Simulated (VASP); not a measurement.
**CdTe in VASP: one cell, several levels of theory, part 1 of 2**

CdTe in the zincblende structure is computed at one geometry. Runs: PBE, r2SCAN. The results are then set beside those of the unnamed code for the same cell.

The runs shown are made with VASP 6.6.1. PAW datasets, plane waves. The values are computed, spin-unpolarised, and not measurements.

**Experimental background.**

**Q: What is the structure, and how large is the cell?**

A: The phase is cubic zinc blende, space group $F\bar{4}3m$, and the compiled cell edge at room temperature is $a = 6.4805 \pm 0.0004$ Å [1]. A static, zero-kelvin cell should be smaller by several thousandths of an ångström, because thermal expansion and zero-point motion both enlarge the measured one; that is well beyond the quoted uncertainty. In a nanocrystalline quantum-dot film on ZMO/CdS, annealed at low temperature, electron microscopy gives a (111) spacing of about $0.369$ nm [13]. This is a little over 1% below the spacing implied by the bulk cell, and is a doubtful guide to the ideal crystal.

**Q: What are the band gap and the nearby optical energies?**

A: The compiled gap is $1.606$ eV at 2 K [3], and the free-exciton binding energy is $10$ meV [6]. An exciton line therefore lies below the gap by that amount. Spin-orbit splitting raises the valence-band top, so a calculation without it should give a gap larger by about $0.3$ eV, other things being equal. Zero-point motion lowers the measured gap further. The $E_1$ transition is put at $3.44$ eV at 77 K and $3.28$ eV at room temperature [5], a fall of $0.16$ eV on warming.

**Q: What are the zone-centre phonons and the dielectric constants?**

A: Compiled room-temperature Raman values are $140$ cm$^{-1}$ for the TO mode and $169$ cm$^{-1}$ for the LO mode [2]. A second compilation has $140$ and $170$ cm$^{-1}$ [5], and infrared reflectivity also gives $140$ cm$^{-1}$ for TO [10]. The static relative permittivity is $10.2$ [4] and the high-frequency constant $7.2$ [7], both at room temperature. With the TO and LO frequencies above, they satisfy the Lyddane–Sachs–Teller relation to within a few per cent. Like the other figures from reference works, these suit a general comparison better than a fine test.

**Q: How stiff is the crystal, and how do its bands respond to shear?**

A: The compiled elastic constants are $C_{11} = 53.3$, $C_{12} = 36.5$ and $C_{44} = 20.4$ GPa [9]. The first two imply a bulk modulus of about $42$ GPa, as also tabulated [8]. For the valence-band shear deformation potential $b$, one paper quotes two earlier experimental results, $-1.05 \pm 0.01$ eV and $1.24$ eV, the second printed without a minus sign [12]. Their magnitudes differ by roughly $0.2$ eV. The same paper describes its own result as close to the first [12].

**Q: What happens under pressure?**

A: In a Bridgman-grown n-type single crystal compressed at room temperature, resistivity, carrier density and mobility change abruptly at about $4$ GPa [11]. The authors assign this to the transition to the rock-salt phase and find it in agreement with X-ray diffraction [11]. An onset seen on compression can lie above the equilibrium pressure that calculated enthalpies give.

Sources

[1] a printed reference work, on crystal structures and unit cells of minerals
[2] a printed reference work, on zone-centre phonons in semiconductors and insulators
[3] a printed reference work, on properties of compound semiconductors and elemental semiconductors
[4] a printed reference work, on semiconductor lattice properties for microwave transistors
[5] a printed reference work, on Raman scattering in narrow gap semiconductors
[6] a printed reference work, on luminescence-related properties of II-VI compound semiconductors
[7] a printed reference work, on mercury cadmium telluride alloy properties for infrared detectors
[8] a printed reference work, on semiconductor families for infrared photodetectors
[9] a printed reference work, on elastic constants of cubic semiconductor crystals
[10] a printed reference work, on infrared lattice optical properties of polar semiconductors
[11] "Hall-effect and resistivity measurements in CdTe and ZnTe at high pressure: Electronic structure of impurities in the zincblende phase and the semi-metallic or metallic character of the high-pressure phases" (2010, arXiv:1009.4304)
[12] "Angle-resolved optically detected magnetic resonance as a tool for strain determination in nanostructures" (2021, arXiv:2106.06451)
[13] "Study on the Aqueous CdTe Quantum Dots Solar Device Deposited by Blade Coating on Magnesium Zinc Oxide Window Layer" (2022, doi:10.3390/nano12091523)

Compared below:

From a printed reference work, data compilation, for a bulk crystal of CdTe at 0 K: band gap 1.607 eV.

How close the calculation comes is told below.

**1. Starting point**

The cell comes from an earlier relaxation with r2SCAN in another program.

Space group F-43m (No. 216), cubic; conventional cell a = 6.560 Å, 35.29 Å³ an atom. Cd has 4 Te at 2.84 Å; Te has 4 Cd at 2.84 Å.

Coordinates:

Space group F-43m (No. 216). a = 6.560 Å, b = 6.560 Å, c = 6.560 Å, α = 90.00°, β = 90.00°, γ = 90.00°
```
atom  site  symmetry       x       y       z
  Cd    4a      -43m  0.0000  0.0000  0.0000
  Te    4d      -43m  0.2500  0.2500  0.7500
```

**2. PBE**

INCAR reads:

```
ENCUT = 520.000000
SIGMA = 0.020000
EDIFF = 1.00e-07
GGA = PE
PREC = Accurate
IBRION = -1
ISIF = 2
ISMEAR = -1
NBANDS = 16
NELM = 120
NSW = 0
LASPH = .TRUE.
LCHARG = .FALSE.
LWAVE = .FALSE.
LREAL = .FALSE.
```

KPOINTS reads:

```
KPOINTS created by Atomic Simulation Environment
0
Gamma
6 6 6
0 0 0
```

KPOINTS_OPT reads:

```
special points
6
Reciprocal
0.0000000000 0.0000000000 0.0000000000 1
-0.5000000000 -0.5000000000 0.0000000000 1
-0.3750000000 -0.3750000000 0.2500000000 1
-0.3750000000 0.0000000000 0.3750000000 1
0.0000000000 0.0000000000 0.5000000000 1
-0.5000000000 -0.2500000000 0.2500000000 1
```

POSCAR reads:

```
Cd Te
 1.0000000000000000
    -0.0000000000000000    3.2799551161722134    3.2799551161722134
     3.2799551161722134    0.0000000000000000    3.2799551161722134
     3.2799551161722134    3.2799551161722134    0.0000000000000000
 Cd  Te
   1   1
Cartesian
  0.0000000000000000  0.0000000000000000 -0.0000000000000000
  1.6399775580861065  1.6399775580861065  1.6399775580861065
```

The run uses the recommended PBE PAW datasets (18 valence electrons a neutral cell).

On the command line:

```
$ mpirun -np 1 vasp_std
```

Standard output, without the iteration lines:

```text
POSCAR found type information on POSCAR CdTe
 POSCAR found :  2 types and       2 ions
 LDA part: xc-table for (Slater+PW92), standard interpolation
 POSCAR, INCAR and KPOINTS ok, starting setup
 FFT: planning ... GRIDC
 FFT: planning ... GRID_SOFT
 FFT: planning ... GRID
 WAVECAR not read
 entering main loop
 Start KPOINTS_OPT (optional k-point list driver)
k-point batch [1-6\6]
```

OSZICAR:

```text
N       E                     dE             d eps       ncg     rms          rms(c)
DAV:   1     0.993998466008E+02    0.99400E+02   -0.83171E+03   520   0.972E+02
DAV:   2    -0.150839201845E+01   -0.10091E+03   -0.96214E+02   592   0.235E+02
DAV:   3    -0.500163088141E+01   -0.34932E+01   -0.34883E+01   640   0.459E+01
DAV:   4    -0.503327542500E+01   -0.31645E-01   -0.31644E-01   736   0.377E+00
DAV:   5    -0.503334944574E+01   -0.74021E-04   -0.74021E-04   672   0.178E-01    0.520E+00
DAV:   6    -0.481385716618E+01    0.21949E+00   -0.37352E-01   600   0.713E+00    0.431E+00
DAV:   7    -0.479840374730E+01    0.15453E-01   -0.10344E-01   568   0.207E+00    0.168E+00
DAV:   8    -0.479937616990E+01   -0.97242E-03   -0.10326E-02   576   0.114E+00    0.452E-01
DAV:   9    -0.479971599577E+01   -0.33983E-03   -0.94845E-04   592   0.314E-01    0.102E-01
DAV:  10    -0.479977632615E+01   -0.60330E-04   -0.11052E-04   632   0.996E-02    0.548E-02
DAV:  11    -0.479981704437E+01   -0.40718E-04   -0.80546E-05   584   0.550E-02    0.373E-02
DAV:  12    -0.479981618408E+01    0.86029E-06   -0.30610E-06   640   0.133E-02    0.224E-02
DAV:  13    -0.479981597252E+01    0.21157E-06   -0.61200E-07   616   0.364E-03    0.131E-02
DAV:  14    -0.479981606813E+01   -0.95609E-07   -0.95355E-07   576   0.541E-03
   1 F= -.47998161E+01 E0= -.47998161E+01  d E =-.772421E-09
       N       E                     dE             ncg
DAV:   1     0.512355645604E+03   -0.25243E+04      192
DAV:   2    -0.132669103812E+03   -0.64502E+03      248
DAV:   3    -0.156304761448E+03   -0.23636E+02      216
DAV:   4    -0.156520760542E+03   -0.21600E+00      328
DAV:   5    -0.156521153392E+03   -0.39285E-03      232
DAV:   6    -0.156521161683E+03   -0.82904E-05      312
DAV:   7    -0.156521161799E+03   -0.11616E-06      208
DAV:   8    -0.156521161802E+03   -0.32476E-08      224
```

The lines after F= are the extra pass for the points of KPOINTS_OPT, at fixed density; their E is not a total energy.

OUTCAR, selected sections:

```text
k-points           NKPTS =     16   k-points in BZ     NKDIM =     16   number of bands    NBANDS=     16

   NELECT =      18.0000    total number of electrons

   dimension x,y,z NGX =    36 NGY =   36 NGZ =   36
   dimension x,y,z NGXF=    72 NGYF=   72 NGZF=   72

  energy-cutoff  :      520.00
  volume of cell :       70.57
      direct lattice vectors                 reciprocal lattice vectors
     0.000000000  3.279955116  3.279955116    -0.152441110  0.152441110  0.152441110
     3.279955116  0.000000000  3.279955116     0.152441110 -0.152441110  0.152441110
     3.279955116  3.279955116  0.000000000     0.152441110  0.152441110 -0.152441110

 k-points in reciprocal lattice and weights: KPOINTS created by Atomic Simulation Env
   0.00000000  0.00000000  0.00000000       0.005
   0.16666667  0.00000000  0.00000000       0.037
   0.33333333  0.00000000  0.00000000       0.037
   0.50000000  0.00000000  0.00000000       0.019
   0.16666667  0.16666667  0.00000000       0.028
   0.33333333  0.16666667  0.00000000       0.111
   0.50000000  0.16666667  0.00000000       0.111
  -0.33333333  0.16666667  0.00000000       0.111
[... 8 more k-points ...]

 E-fermi :   2.3688

 k-point     1 :       0.0000    0.0000    0.0000
  band No.  band energies     occupation
      1      -8.9440      2.00000
      2      -6.1450      2.00000
      3      -6.1450      2.00000
      4      -6.1450      2.00000
      5      -5.9108      2.00000
      6      -5.9108      2.00000
      7       2.0273      2.00000
      8       2.0273      2.00000
      9       2.0273      2.00000
     10       2.6870      0.00000
     11       6.6500      0.00000
     12       6.6500      0.00000
     13       6.6500      0.00000
     14       9.4405      0.00000
     15      11.3192      0.00000
     16      11.3192      0.00000

 k-point     2 :       0.1667    0.0000    0.0000
  band No.  band energies     occupation
      1      -8.8525      2.00000
      2      -6.1282      2.00000
      3      -6.1282      2.00000
      4      -6.0651      2.00000
      5      -5.9117      2.00000
      6      -5.9117      2.00000
      7       0.3346      2.00000
      8       1.8160      2.00000
      9       1.8160      2.00000
     10       3.7960      0.00000
     11       6.7367      0.00000
     12       6.9719      0.00000
     13       6.9719      0.00000
     14      10.4274      0.00000
     15      10.4830      0.00000
     16      10.4830      0.00000

 k-point     3 :       0.3333    0.0000    0.0000
  band No.  band energies     occupation
      1      -8.6702      2.00000
      2      -6.0994      2.00000
      3      -6.0994      2.00000
      4      -5.9081      2.00000
      5      -5.9081      2.00000
      6      -5.8066      2.00000
      7      -1.4125      2.00000
      8       1.4598      2.00000
      9       1.4598      2.00000
     10       3.9085      0.00000
     11       7.2538      0.00000
     12       7.2538      0.00000
     13       8.1944      0.00000
     14      10.1005      0.00000
     15      10.8672      0.00000
     16      10.8672      0.00000

 k-point     4 :       0.5000    0.0000    0.0000
  band No.  band energies     occupation
      1      -8.5812      2.00000
      2      -6.0881      2.00000
      3      -6.0881      2.00000
      4      -5.9026      2.00000
      5      -5.9026      2.00000
      6      -5.5864      2.00000
      7      -2.1957      2.00000
      8       1.3044      2.00000
      9       1.3044      2.00000
     10       3.8080      0.00000
     11       7.2262      0.00000
     12       7.2262      0.00000
     13       9.0749      0.00000
     14      10.5501      0.00000
     15      12.2468      0.00000
     16      12.2468      0.00000

 k-point     5 :       0.1667    0.1667    0.0000
  band No.  band energies     occupation
      1      -8.8224      2.00000
      2      -6.1112      2.00000
      3      -6.1112      2.00000
      4      -6.0642      2.00000
      5      -5.9176      2.00000
      6      -5.9039      2.00000
      7       0.3130      2.00000
      8       1.4660      2.00000
      9       1.4660      2.00000
     10       4.4020      0.00000
     11       5.7900      0.00000
     12       7.5511      0.00000
     13       7.5511      0.00000
     14       9.2269      0.00000
     15      11.1336      0.00000
     16      11.5583      0.00000

[... the tables of k-points 6 to 16 left out ...]

  Total        0.4946020      0.4946020      0.4946020      0.0000000      0.0000000      0.0000000
  in kB       11.2287855     11.2287855     11.2287855      0.0000000      0.0000000      0.0000000
  external PRESSURE =      11.2287855 kB  Pullay stress =       0.0000000 kB

 POSITION                                       TOTAL-FORCE (eV/Angst)
 -----------------------------------------------------------------------------------
      0.00000      0.00000      0.00000        -0.000000     -0.000000     -0.000000
      1.63998      1.63998      1.63998         0.000000      0.000000      0.000000
 -----------------------------------------------------------------------------------
    total drift:                               -0.000000     -0.000000     -0.000000

  FREE ENERGIE OF THE ION-ELECTRON SYSTEM (eV)
  ---------------------------------------------------
  free  energy   TOTEN  =        -4.7998160681 eV

  energy  without entropy=       -4.7998160674  energy(sigma->0) =       -4.79981607
```

Hardware: 1 MPI rank of Intel Xeon Platinum 8488C, shared host.

The levels at the points of KPOINTS_OPT are read from vasprun.xml.

Levels at the named points, in eV from the top of band v (v: the last filled band by count, c: the next):

```tsv
point	v−1	v	c	c+1
Γ	0.00	0.00	0.66	4.62
X	-1.74	-1.74	2.67	2.68
U	-2.40	-1.44	2.91	4.47
K	-2.40	-1.44	2.91	4.47
L	-0.72	-0.72	1.78	5.20
W	-2.18	-2.05	4.13	4.69
```

Gap with PBE: 0.66 eV, direct (Γ). Pressure: 1.12 GPa; the forces vanish within 0.01 eV/Å.

(Continued in part 2 of 2.)
